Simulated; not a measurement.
Input file:

```yaml
crystal:
  lattice:
    - [2.9177305713, 0.0, 0.0]
    - [-1.4588652856, 2.5268287962, 0.0]
    - [0.0, 0.0, 5.1200392602]
  atoms:
    - { symbol: H, position: [0.33333333, 0.66666667, 0.25] }
    - { symbol: H, position: [0.66666667, 0.33333333, 0.75] }
    - { symbol: Mo, position: [0.0, 0.0, 0.0] }
    - { symbol: Mo, position: [0.0, 0.0, 0.5] }
basis:
  ecutwfc: 500
kpoints:
  mp_grid: { grid: [18, 18, 8] }
hamiltonian:
  xc: r2scan
scf:
  occupations: { method: gaussian, width: 0.1 }
output:
  forces: true
  stress: true
  eigenvalues: true
  populations: true
```

Launched with
```bash
dft run input.yaml --threads 1 --pin off --max-ram 1331MiB --backend cpu --events-out ev --progress --plain --runs-dir out
```

These are results of DFT r2SCAN, scalar-relativistic, plane waves, PAW, not measurements.

Abridged output:

```
Pseudopotentials: kind: paw
Pseudopotential: H, paw, valence charge 1, recommended cutoff 500 eV (meta_gga)
Pseudopotential: Mo, paw, valence charge 14, recommended cutoff 500 eV (meta_gga)
Functional definition: r2SCAN
Crystal: 4 atoms, lattice volume = 37.748 Å³
Basis set: ecut = 500 eV, 967 PW (Γ), exchange–correlation on 96×96×160 points (64 copies of the dense FFT grid, shifted against one another)
Bands: 19, of which v1, the nominal top of the filled ones, is band 15 counted from 1 (14 counted from 0)
Symmetry: 24 space group operations
Space group: P63/mmc (ITA 194), of the structure as read, at distance tolerance 3.4e-5 Å
k-points: 185 of 2592
Initial density: superposition of atomic densities (neutral atoms: chi_scale 0, normalization atom), corrected by the library's trained network
Initial wavefunctions: pseudopotential atomic-orbital guess
Functional: x = r2scan, c = r2scan; τ floored in thin density (d = 2e-4 eV/Å³)
SCF iter   1: F=—  HF=-9965.004010 eV  |F-HF|=—  |Δ(HF+E_count)|=         —  Δρ=9.71e-3  dr2=1.28e-2  dr2_τ=3.41e-2  ethr=1.77e-3  ⟨swp⟩=5.6  Hψ=15996  notcnv=0
SCF iter   2: F=—  HF=-9965.020618 eV  |F-HF|=—  |Δ(HF+E_count)|=   1.66e-2  Δρ=5.47e-3  dr2=4.58e-3  dr2_τ=2.19e-4  ethr=4.27e-5  ⟨swp⟩=2.4  Hψ=7058  notcnv=0  defer=4
SCF iter   3: F=—  HF=-9965.022601 eV  |F-HF|=—  |Δ(HF+E_count)|=   1.98e-3  Δρ=1.09e-3  dr2=3.36e-4  dr2_τ=2.23e-5  ethr=1.53e-5  ⟨swp⟩=2.5  Hψ=5613  notcnv=0  defer=4
SCF iter   4: F=—  HF=-9965.022835 eV  |F-HF|=—  |Δ(HF+E_count)|=   2.35e-4  Δρ=3.43e-4  dr2=4.23e-5  dr2_τ=6.19e-7  ethr=1.12e-6  ⟨swp⟩=2.2  Hψ=4706  notcnv=0  defer=4
SCF iter   5: F=—  HF=-9965.022864 eV  |F-HF|=—  |Δ(HF+E_count)|=   2.87e-5  Δρ=9.43e-5  dr2=2.28e-6  dr2_τ=1.06e-7  ethr=1.41e-7  ⟨swp⟩=2.0  Hψ=4756  notcnv=0  defer=4
SCF iter   6: F=—  HF=-9965.022869 eV  |F-HF|=—  |Δ(HF+E_count)|=   5.19e-6  Δρ=3.75e-5  dr2=3.83e-7  dr2_τ=2.40e-8  ethr=7.58e-9  ⟨swp⟩=2.0  Hψ=4847  notcnv=0  defer=4
SCF iter   7: F=-9965.022870 eV  HF=-9965.022870 eV  |F-HF|=5.63e-8  |Δ(HF+E_count)|=   9.67e-7  Δρ=1.25e-5  dr2=2.57e-8  dr2_τ=2.79e-9  ethr=3.33e-10  ⟨swp⟩=6.5  Hψ=16515  notcnv=0
SCF 1 converged in 7 iterations: F = -9965.022870 eV  dr2 = 2.57e-8
SCF converged after 7 iterations
Free energy (F): -9965.022870 eV
Harris-Foulkes:  -9965.022870 eV  (|F-HF|=5.63e-8)
Internal energy: -9965.009146 eV  (E = F + TS)
E sigma→0 (E₀):  -9965.016008 eV
Entropy (-TS):   -0.013724 eV (-3.431 meV/atom)
Fermi energy:    18.381707 eV
--- Per-component energies (eV) ---
  E_band       = -193.650272
  E_kinetic    = 911.392864
  E_local      = -1810.849220  (includes V_loc(G=0)·N_el)
  E_nonlocal   = 291.871411
  E_hartree    = 604.572644
  E_xc         = -374.963930
  E_vxc        = -538.102742  (∫ρ·V_xc dr)
  E_paw        = -6437.016153  (= ΣΔE_a)
  E_vpaw       = -292.529631  (= ΣTr[D̂ρ^β])
  E_aug_tail   = -0.000839  (compensation charges beyond the density's cutoff)
  E_vtau       = 35.424418  (kinetic-family band-sum trace: ∫τ·v_τ [+ j·A + Jᵃ·Aᵃ] dr)
  E_ewald      = -3149.573515
  E_core_change = -0.442407  (= ΣΔE_core)
  E_smearing   = -0.013724  (= −TS)
--- Forces (eV/Å), atoms counted from 1 ---
  atom   1  H      0.00000000     0.00000000     0.00000000
  atom   2  H      0.00000000     0.00000000     0.00000000
  atom   3  Mo     0.00000000     0.00000000     0.00000000
  atom   4  Mo     0.00000000     0.00000000     0.00000000
--- Stress (GPa, compression-positive) ---
       -2.870248       0.000000       0.000000
        0.000000      -2.870248       0.000000
        0.000000       0.000000      -3.259916
  P = ⅓ Tr σ = -3.0001 GPa (-30.001 kbar)
--- Band table (eV; the first three rows and the last of 185) ---
  k-point 0: bands = ["-44.8495", "-44.5899", "-19.1762", "-17.7193", "-17.7193", "-17.5369", "-17.5369", "-17.3493", "7.5887", "12.1834", "13.6138", "14.0942", "16.7526", "16.7526", "17.8632", "17.8632", "17.9216", "17.9216", "21.7734"]
  k-point 1: bands = ["-44.8399", "-44.6000", "-19.1121", "-17.7125", "-17.7125", "-17.5439", "-17.5439", "-17.4254", "7.7077", "11.7371", "13.7608", "14.4898", "16.7929", "16.7929", "17.8709", "17.8709", "17.9731", "17.9731", "21.5586"]
  k-point 2: bands = ["-44.8123", "-44.6288", "-18.9277", "-17.6930", "-17.6930", "-17.6387", "-17.5640", "-17.5640", "8.0502", "10.9067", "14.1718", "15.1046", "16.9087", "16.9087", "17.7301", "17.7301", "18.2972", "18.2972", "20.9952"]
  k-point 184: bands = ["-44.5893", "-44.5893", "-18.2188", "-18.2188", "-18.2057", "-18.2057", "-18.1453", "-18.1453", "10.9005", "10.9005", "15.0544", "15.0544", "17.6588", "17.6588", "17.8871", "17.8871", "18.0767", "18.0767", "24.2458"]
--- Löwdin populations: 4 sites ---
  site symbol q [e]
     0      H      1.0565
     1      H      1.0565
     2     Mo     13.8906
     3     Mo     13.8906
  spilling = 0.003529 (of n_electrons = 30.000000)
```

The run converged.

Cost: the r2SCAN single point behind this (4 atoms in its input) took 30 s of wall time on one thread (processor not recorded). The program was a development build.
